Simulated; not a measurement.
Guessed and relaxed cells of ScAl

The cell of ScAl is invented: random cell by space group and Wyckoff sites (P6_3/mmc, No. 194). Its size is a rough estimate.

start.cif

```cif
data_structure
_symmetry_space_group_name_H-M 'P6_3/mmc'
_symmetry_Int_Tables_number 194
_cell_length_a 3.7729
_cell_length_b 3.7729
_cell_length_c 5.4608
_cell_angle_alpha 90.000
_cell_angle_beta 90.000
_cell_angle_gamma 120.000
_cell_volume 67.32
loop_
_atom_site_label
_atom_site_type_symbol
_atom_site_symmetry_multiplicity
_atom_site_Wyckoff_symbol
_atom_site_fract_x
_atom_site_fract_y
_atom_site_fract_z
_atom_site_occupancy
Sc1 Sc 2 d 0.33333 0.66667 0.75000 1
Al1 Al 2 b 0.00000 0.00000 0.25000 1
```

Method: DFT PBE, scalar-relativistic, plane waves, PAW. Cutoff 420 eV, Gaussian smearing, Γ-centred meshes. Cell and atoms relax first on a coarse mesh and then on a finer one. In between, the cell is made exact in the group found at 0.06 Å. In metals the finer mesh still leaves noise of several meV/atom or more. The steps can't lower the symmetry of their start. No spin polarisation in the relaxation; trial moments died out in a coarse test.

end.cif

```cif
data_structure
_symmetry_space_group_name_H-M 'P6_3/mmc'
_symmetry_Int_Tables_number 194
_cell_length_a 4.8060
_cell_length_b 4.8060
_cell_length_c 4.7470
_cell_angle_alpha 90.000
_cell_angle_beta 90.000
_cell_angle_gamma 120.000
_cell_volume 94.95
loop_
_atom_site_label
_atom_site_type_symbol
_atom_site_symmetry_multiplicity
_atom_site_Wyckoff_symbol
_atom_site_fract_x
_atom_site_fract_y
_atom_site_fract_z
_atom_site_occupancy
Sc1 Sc 2 d 0.33333 0.66667 0.75000 1
Al1 Al 2 b 0.00000 0.00000 0.25000 1
```

The symmetry stays P6_3/mmc (No. 194). The volume per atom grows by 41.0 %, from 16.8 to 23.7 Å³. The shortest distance goes from 2.18 Å (Sc–Al) to 2.37 Å (Al–Al). The ratio c/a of the conventional cell changes by a factor of 0.68. The energy falls by about 2.1 eV/atom (the start's value is from the coarse mesh).

| Property | Result |
| --- | --- |
| Volume per atom | 23.74 Å³ |
| Density | 2.52 g/cm³ |
| Energy over the elements | +0.21 eV/atom |
| Gap on the 12×12×10 mesh of the 4-atom cell | 0 eV (a metal) |

Energies over the elements count from the elements' standard structures at the same level, with no fitted energy shifts. It can't be a ground state, since the elements alone are lower.

The last run used Gaussian smearing of 0.10 eV. A structure relaxed within its symmetry needn't be a true minimum. In all, the 3 runs took 60 s on 1 thread of Arm Neoverse V2, on a shared host. Another cell of ScAl relaxed alike, in Pm-3m (a Materials Project cell), lies 0.66 eV/atom lower, so this cell isn't the stable form at this level.
